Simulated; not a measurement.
# SnO2: equation of state with LDA

Crystal: SnO2.

```
CELL_PARAMETERS angstrom
1.61709 0.93363 4.80059
-1.61709 0.93363 4.80059
0.00000 -1.86726 4.80059
ATOMIC_POSITIONS crystal
Sn 0.50000 0.50000 0.50000
O 0.76283 0.76283 0.76283
O 0.23717 0.23717 0.23717
```

Measurements of this composition are mostly on another form, of space group No. 136.

| Quantity | Value |
| --- | --- |
| Program | unnamed code |
| Task | equation of state |
| Functional | LDA |
| Potentials or basis | all-electron LAPW, scalar-relativistic |
| Basis error allowed | 0.002 eV/atom |
| k mesh | 10 × 10 × 10 |
| Occupations | fermi-dirac, width 0.05 eV |
| Spin | no spin polarisation |

```json
{"Equilibrium volume": "13.62 Å³/atom (rough: see the caveat)", "Bulk modulus at fixed shape and positions": "169 GPa (rough)"}
```

Energy against volume, from the lowest point:
```tsv
volume (Å³/atom)	energy (meV/atom)
13.626	0.00
13.916	3.34
14.206	12.41
14.496	26.55
14.785	45.17
15.075	67.75
15.365	93.82
```

All runs of the series together: 3.2 min on 2 threads of Arm Neoverse V1, on a shared host.

Caveat: the minimum lies near or beyond the end of the volumes run; the cell was scaled at fixed shape and fractional positions, which overstates the stiffness of a crystal with free parameters, most of all of layers and chains.
